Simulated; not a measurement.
butane on the (110) surface of GaP, space group F-43m (No. 216) (top face towards +c; held atoms: 1, 2, 3, 4, 5, 6, 7, 8, 9, 10, 11, 12, 13, 14, 15, 16), one molecule per 83.9 Å². Starting structure (random tilt, lowest atom H over a top P site; the molecule's atoms stand last):

```xyz
46
Lattice="7.7016 0.0000 0.0000 0.0000 10.8917 0.0000 0.0000 0.0000 26.2357" Properties=species:S:1:pos:R:3 pbc="T T T"
Ga    1.9254    8.1688    8.0000
Ga    1.9254    2.7229    8.0000
Ga    5.7762    8.1688    8.0000
Ga    5.7762    2.7229    8.0000
P     3.8508    1.3615    8.0000
P     3.8508    6.8073    8.0000
P     0.0000    1.3615    8.0000
P     0.0000    6.8073    8.0000
Ga    3.8508    5.4458    9.9254
Ga    3.8508    0.0000    9.9254
Ga    0.0000    5.4458    9.9254
Ga    0.0000    0.0000    9.9254
P     5.7762    9.5302    9.9254
P     5.7762    4.0844    9.9254
P     1.9254    9.5302    9.9254
P     1.9254    4.0844    9.9254
Ga    5.7762    2.7322   11.9447
Ga    5.7762    8.1781   11.9447
Ga    1.9254    2.7322   11.9447
Ga    1.9254    8.1781   11.9447
P     0.0000    6.8310   11.8658
P     0.0000    1.3852   11.8658
P     3.8508    6.8310   11.8658
P     3.8508    1.3852   11.8658
Ga    0.0000   -0.3444   13.4058
Ga    0.0000    5.1014   13.4058
Ga    3.8508   -0.3444   13.4058
Ga    3.8508    5.1014   13.4058
P     1.9254    3.9372   13.9938
P     1.9254    9.3830   13.9938
P     5.7762    3.9372   13.9938
P     5.7762    9.3830   13.9938
C     4.4207   11.4476   17.5204
C     4.2139    9.9442   17.6807
C     5.4881    9.1698   17.3264
C     5.2813    7.6665   17.4866
H     4.6855   11.6908   16.4693
H     3.4834   11.9818   17.7832
H     5.2310   11.7995   18.1940
H     3.3826    9.6228   17.0159
H     3.9259    9.7311   18.7333
H     6.3195    9.4913   17.9912
H     5.7762    9.3830   16.2738
H     4.4710    7.3145   16.8131
H     6.2186    7.1323   17.2238
H     5.0166    7.4233   18.5378
```

Theory: DFT PBE+D3(BJ), scalar-relativistic, plane waves, PAW. Plane waves to 420 eV, a k mesh through Γ of 2×2×1 on the computed 46-atom cell and Gaussian smearing (0.05 eV); no spin polarisation. The cell repeats along c with a dipole correction in the vacuum.

E_ads is per molecule, from the clean relaxed slab and the free relaxed molecule; negative means bound; no zero-point or thermal terms, forces under 0.04 eV/Å, and the free molecule is spin-polarised where open-shell. Heights count from the highest slab atom.

Q: What does it relax to?

A: E_ads = -0.48 eV; the molecule stays whole. Final structure after 57 steps:

```yaml
crystal:
  lattice:
    - [7.70157, 0.00000, 0.00000]
    - [0.00000, 10.89167, 0.00000]
    - [0.00000, 0.00000, 26.23568]
  atoms:
    - { symbol: Ga, position: [0.25000, 0.75000, 0.30493] }
    - { symbol: Ga, position: [0.25000, 0.25000, 0.30493] }
    - { symbol: Ga, position: [0.75000, 0.75000, 0.30493] }
    - { symbol: Ga, position: [0.75000, 0.25000, 0.30493] }
    - { symbol: P, position: [0.50000, 0.12500, 0.30493] }
    - { symbol: P, position: [0.50000, 0.62500, 0.30493] }
    - { symbol: P, position: [0.00000, 0.12500, 0.30493] }
    - { symbol: P, position: [0.00000, 0.62500, 0.30493] }
    - { symbol: Ga, position: [0.50000, 0.50000, 0.37832] }
    - { symbol: Ga, position: [0.50000, 0.00000, 0.37832] }
    - { symbol: Ga, position: [0.00000, 0.50000, 0.37832] }
    - { symbol: Ga, position: [0.00000, 0.00000, 0.37832] }
    - { symbol: P, position: [0.75000, 0.87500, 0.37832] }
    - { symbol: P, position: [0.75000, 0.37500, 0.37832] }
    - { symbol: P, position: [0.25000, 0.87500, 0.37832] }
    - { symbol: P, position: [0.25000, 0.37500, 0.37832] }
    - { symbol: Ga, position: [0.74999, 0.25070, 0.45533] }
    - { symbol: Ga, position: [0.75018, 0.75052, 0.45495] }
    - { symbol: Ga, position: [0.24991, 0.25048, 0.45536] }
    - { symbol: Ga, position: [0.24985, 0.75159, 0.45532] }
    - { symbol: P, position: [0.00047, 0.62752, 0.45199] }
    - { symbol: P, position: [0.99981, 0.12683, 0.45228] }
    - { symbol: P, position: [0.49953, 0.62779, 0.45195] }
    - { symbol: P, position: [0.50009, 0.12666, 0.45267] }
    - { symbol: Ga, position: [0.99927, 0.96978, 0.51196] }
    - { symbol: Ga, position: [0.00019, 0.46909, 0.51063] }
    - { symbol: Ga, position: [0.50011, 0.96792, 0.51161] }
    - { symbol: Ga, position: [0.49944, 0.46932, 0.51051] }
    - { symbol: P, position: [0.25000, 0.36231, 0.53332] }
    - { symbol: P, position: [0.24937, 0.86140, 0.53351] }
    - { symbol: P, position: [0.74959, 0.36326, 0.53298] }
    - { symbol: P, position: [0.75010, 0.85974, 0.53290] }
    - { symbol: C, position: [0.65296, 0.10769, 0.63245] }
    - { symbol: C, position: [0.83379, 0.06213, 0.64669] }
    - { symbol: C, position: [0.97995, 0.13174, 0.62012] }
    - { symbol: C, position: [0.16111, 0.09640, 0.63806] }
    - { symbol: H, position: [0.63341, 0.10439, 0.59081] }
    - { symbol: H, position: [0.55076, 0.05229, 0.65038] }
    - { symbol: H, position: [0.63373, 0.20398, 0.64361] }
    - { symbol: H, position: [0.84527, 0.96350, 0.63782] }
    - { symbol: H, position: [0.85173, 0.06987, 0.68827] }
    - { symbol: H, position: [0.96033, 0.23145, 0.62427] }
    - { symbol: H, position: [0.96873, 0.11744, 0.57815] }
    - { symbol: H, position: [0.18566, 0.99769, 0.63293] }
    - { symbol: H, position: [0.26105, 0.14717, 0.61693] }
    - { symbol: H, position: [0.17747, 0.11740, 0.67877] }
```

Each end is the local minimum that its start leads to.

Wall times, where recorded: PBE+D3(BJ) cell relaxation (2 atoms), 2.1 s; PBE+D3(BJ) single point (3 runs, 14 to 46 atoms), 13 to 82 s each; PBE+D3(BJ) relaxation (2 runs, 32 to 46 atoms), 62 s to 82 min each. They ran on 4 threads of various AMD EPYC, Arm Neoverse and Intel Xeon processors. Launch command of the longest: `dft run input.yaml --threads 4 --pin off --max-ram 10240MiB --backend cpu --events-out ev --progress --plain --runs-dir out`. Each time covers all that its run computed. The hosts were shared, and the program was a development build.
